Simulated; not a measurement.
Write the native input for the program that does the following.

* Task: single point
* Functional: PBE
* Potentials or basis: all-electron LAPW, scalar-relativistic
* Cutoff: 254 eV (chosen from the basis error)
* Basis error allowed: 0.002 eV/atom
* k mesh: 4 × 4 × 2
* Occupations: fermi-dirac, width 0.04 eV
* Spin: no spin polarisation

The system is InAs.

```
In As
1.0
     4.31140    0.00000    0.00000
    -2.15570    3.73378    0.00000
     0.00000    0.00000    7.08879
In As
2 2
Direct
  0.33333 0.66667 0.00059
  0.66667 0.33333 0.50059
  0.33333 0.66667 0.37491
  0.66667 0.33333 0.87491
```

Measurements of this composition are mostly on another form, of space group No. 216.

The input as run:

input.yaml

```yaml
crystal:
  lattice:
    - [4.3113997005, 0.0, 0.0]
    - [-2.1556998503, 3.7337816665, 0.0]
    - [0.0, 0.0, 7.08878558]
  atoms:
    - { symbol: In, position: [0.3333333333, 0.6666666667, 0.00058814] }
    - { symbol: In, position: [0.6666666667, 0.3333333333, 0.50058814] }
    - { symbol: As, position: [0.3333333333, 0.6666666667, 0.37491186] }
    - { symbol: As, position: [0.6666666667, 0.3333333333, 0.87491186] }
kpoints:
  mp_grid: { grid: [4, 4, 2] }
scf:
  occupations: { method: fermi_dirac, width: 0.04 }
hamiltonian:
  xc: pbe
  pseudopotentials: { kind: all_electron, lapw: { basis_error: 0.002 } }
output:
  forces: true
  stress: true
  eigenvalues: true
```

Potentials or basis: all-electron LAPW, scalar-relativistic.

Run with:

```console
$ dft run input.yaml --threads 2 --pin off --max-ram 6144MiB --backend cpu --events-out ev --progress --plain --runs-dir out
```

It gave:

```
Pressure               : 2.3 GPa
Largest force          : 0.061 eV/Å
Band gap on the k mesh : none (metal or under the smearing width)
```

Caveat: the k mesh is coarse (spacing up to 0.44 Å⁻¹), so the values aren't converged; the k mesh is thin for a metal, which can move the energy by tens of meV per atom; this crystal is a semiconductor, whose small gap the functional closes, so the metal is an error of the method.

It took 18 s on 2 threads of Intel(R) Xeon(R) Processor @ 2.50GHz (Skylake/Cascade Lake), with other jobs on the host, peak memory 0.42 GiB.
